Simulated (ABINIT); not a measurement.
Crystal: MgSe.

```
Se Mg
1.0
     0.00000    2.72550    2.72550
     2.72550    0.00000    2.72550
     2.72550    2.72550    0.00000
Se Mg
1 1
Direct
  0.50000 0.50000 0.50000
  0.00000 0.00000 0.00000
```

Base run:

```yaml
Program: ABINIT 10.8.3 (patched build)
Functional: PBEsol
Potentials_or_basis: JTH PAW PBE v2.0
Cutoff: 517 eV
k_mesh: 8 × 8 × 8
Occupations: fermi-dirac, width 0.05 eV
Spin: no spin polarisation
```

Its results: band gap on the k mesh 1.75 eV, indirect (least direct gap 2.51 eV); pressure -0.2 GPa.

Task: The run is repeated on the same cell with these changes: functional from PBEsol to r2SCAN; cutoff from 517 eV to 626 eV; fine-grid cutoff from 1034.03 eV to 1224.51 eV. What comes out?

Result: Band gap on the k mesh 2.49 eV, indirect (least direct gap 3.53 eV); pressure 0.8 GPa.

Caveats: the PAW data sets were made with another functional, which shifts forces and pressure a little.

Time and hardware: of two timed runs behind this (inputs of 2 atoms), the shorter needed 39 s of wall time and the longer 2.5 min, on one thread of Intel Xeon Platinum 8488C (Sapphire Rapids). The hosts were shared with other jobs, which can slow a run.
